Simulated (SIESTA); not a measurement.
TlCl under changes of volume

One of the cells (28.179 Å³/atom); the others are scaled copies at fixed shape and fractional positions:

```xyz
2
Lattice="3.8340 0.0000 0.0000 0.0000 3.8340 0.0000 0.0000 0.0000 3.8340" Properties=species:S:1:pos:R:3 pbc="T T T"
Tl    0.0000    0.0000    0.0000
Cl    1.9170    1.9170    1.9170
```

| Item | Value |
| --- | --- |
| Program | SIESTA 5.4.2 |
| Functional | LDA |
| Potentials or basis | PseudoDojo 0.4 standard (LDA files) |
| Basis | DZP (energy shift 0.003 Ry; two zetas on semicore shells) |
| Grid cutoff | 800 Ry |
| Energy shift | 0.003 Ry |
| k mesh | 7 × 7 × 7 |
| Occupations | fermi-dirac, width 0.05 eV |
| Spin | no spin polarisation |

```tsv
volume (Å³/atom)	energy over the lowest point (meV/atom)	pressure (GPa)	gap on the mesh (eV)
26.488	0.00	-1.7	2.30
27.052	?	?	?
27.615	15.77	-2.7	2.35
28.179	26.12	-3.1	2.37
28.743	37.83	-3.5	2.39
29.306	50.77	-3.8	2.41
29.870	64.79	-4.1	2.43
```

Task: What does the run at 27.052 Å³/atom give?

Result: Energy over the lowest point 6.98 meV/atom; pressure -2.2 GPa; gap on the mesh 2.32 eV.

Worked out: A Birch-Murnaghan fit of order 3 (a polynomial in V^(-2/3)) to the other rows has no minimum within the range. It gives 7.01 meV/atom at 27.052 Å³/atom, against the run's 6.98, and -dE/dV = -2.3 GPa, against -2.2. A straight line through the other rows of the gap, of slope 1.07 eV per unit of ln V (its deformation potential), gives 2.33 eV, against the run's 2.32.

Energies are extrapolated to zero smearing.

Caveats: spin-orbit coupling is left out, which as a rule narrows the gap of such compounds by several tenths of an eV; an odd mesh through Γ misses points on the zone boundary, where band edges often lie; the basis of atomic orbitals isn't converged, which shifts pressures, moduli and gaps.

Time and hardware: 7 timed runs behind this (LDA single point; inputs of 2 atoms) took 40 to 52 s of wall time each (median 47 s), on one thread of Intel Xeon 6975P-C (Granite Rapids). Launch command of the longest: `siesta < TlCl.fdf > TlCl.out 2>&1`. The hosts were shared, so the times are rough.
